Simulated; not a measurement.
A relaxation computed with an electronic-structure code, from input to last step.

```yaml
crystal:
  lattice:
    - [2.655, -6.2425, 0.0]
    - [2.655, 6.2425, 0.0]
    - [0.0, 0.0, 4.65]
  atoms:
    - { symbol: Ba, position: [0.868, 0.132, 0.75] }
    - { symbol: Ba, position: [0.132, 0.868, 0.25] }
    - { symbol: Sn, position: [0.575, 0.425, 0.75] }
    - { symbol: Sn, position: [0.425, 0.575, 0.25] }
basis:
  ecutwfc: 500
kpoints:
  mp_grid: { grid: [8, 8, 8] }
hamiltonian:
  xc: r2scan
scf:
  occupations: { method: gaussian, width: 0.02 }
output:
  forces: true
  stress: true
  eigenvalues: true
  write_density: true
  write_potential: true
  elf: true
  volumetric_format: npy
relax:
  adjacent_minimum: "off"
  f_tol: 0.005
  max_steps: 80
  cell: { stress_tol: 0.05 }
```

```bash
dft run input.yaml --threads 1 --pin off --max-ram 2560MiB --backend cpu --events-out ev --progress --plain --runs-dir out
```

Computed with an electronic-structure code, DFT r2SCAN, scalar-relativistic, plane waves, PAW.

Of 5 frames 4 are shown, positions in Å and forces in eV/Å; the SCF threshold varies from step to step. Steps run on the plane waves of an earlier cell, with a Pulay correction in the pressure. The basis is chosen afresh for the last frame, the zero of the energies, and at times for earlier ones too; energy and pressure step there, also at an unchanged geometry.

```xyz
4
Lattice="2.6550 -6.2425 0.0000 2.6550 6.2425 0.0000 0.0000 0.0000 4.6500" Properties=species:S:1:pos:R:3:forces:R:3 pbc="T T T" step=1 free_energy_over_end_meV_per_atom=7.65 pressure_GPa=1.25
Ba    2.6550   -4.5945    3.4875    0.0000    0.1462    0.0000
Ba    2.6550    4.5945    1.1625    0.0000   -0.1462    0.0000
Sn    2.6550   -0.9364    3.4875    0.0000    0.1564    0.0000
Sn    2.6550    0.9364    1.1625    0.0000   -0.1564    0.0000
4
Lattice="2.6872 -6.2972 0.0000 2.6872 6.2972 0.0000 0.0000 0.0000 4.7271" Properties=species:S:1:pos:R:3:forces:R:3 pbc="T T T" step=2 free_energy_over_end_meV_per_atom=0.73 pressure_GPa=0.03
Ba    2.6872   -4.6041    3.5453    0.0000    0.0121    0.0000
Ba    2.6872    4.6041    1.1818    0.0000   -0.0121    0.0000
Sn    2.6872   -0.8984    3.5453    0.0000   -0.1398    0.0000
Sn    2.6872    0.8984    1.1818    0.0000    0.1398    0.0000
4
Lattice="2.6853 -6.3126 0.0000 2.6853 6.3126 0.0000 0.0000 0.0000 4.7135" Properties=species:S:1:pos:R:3:forces:R:3 pbc="T T T" step=3 free_energy_over_end_meV_per_atom=0.03 pressure_GPa=0.02
Ba    2.6853   -4.6161    3.5351    0.0000    0.0026    0.0000
Ba    2.6853    4.6161    1.1784    0.0000   -0.0026    0.0000
Sn    2.6853   -0.9154    3.5351    0.0000   -0.0067    0.0000
Sn    2.6853    0.9154    1.1784    0.0000    0.0067    0.0000
4
Lattice="2.6848 -6.3182 0.0000 2.6848 6.3182 0.0000 0.0000 0.0000 4.7120" Properties=species:S:1:pos:R:3:forces:R:3 pbc="T T T" step=5 free_energy_over_end_meV_per_atom=0.00 pressure_GPa=0.00
Ba    2.6848   -4.6196    3.5340    0.0000   -0.0002    0.0000
Ba    2.6848    4.6196    1.1780    0.0000    0.0002    0.0000
Sn    2.6848   -0.9167    3.5340    0.0000    0.0012    0.0000
Sn    2.6848    0.9167    1.1780    0.0000   -0.0012    0.0000
```

It took 5.3 min on 1 thread of Arm Neoverse V1, on a shared host, peak memory 1.2 GiB.

The smearing is narrow for a metal on this mesh.